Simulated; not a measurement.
Starting structure of a cell relaxation (symmetry kept):

```
CELL_PARAMETERS angstrom
4.76102 0.00000 0.00000
-2.38051 4.12316 0.00000
0.00000 0.00000 5.57092
ATOMIC_POSITIONS crystal
Ba 0.00000 0.00000 0.50000
Sn 0.66667 0.33333 0.89542
Sn 0.33333 0.66667 0.10458
```

The calculation used DFT LDA, scalar-relativistic, plane waves, PAW.

Settings: cutoff 420 eV, Γ-centred mesh 9×9×6 on the computed 3-atom cell, Gaussian smearing of 0.01 eV; no spin polarisation.

Task: What does it relax to?

Result: The volume falls by 3.29 Å³/atom to 33.16 Å³/atom, and the energy falls by 34.4 meV/atom. Final structure:
Space group P-3m1 (No. 164). a = 4.632 Å, b = 4.632 Å, c = 5.353 Å, α = 90.00°, β = 90.00°, γ = 120.00°
```json
{"atom": "Ba", "site": "1b", "symmetry": "-3m.", "x": "0.0000", "y": "0.0000", "z": "0.5000"}
{"atom": "Sn", "site": "2d", "symmetry": "3m.", "x": "0.6667", "y": "0.3333", "z": "0.8948"}
```

 The smearing is narrow for a metal on this mesh.

Time and hardware: the LDA cell relaxation behind this (3 atoms in its input) took 50 s (wall time) on one thread (processor not recorded). The program was a development build.
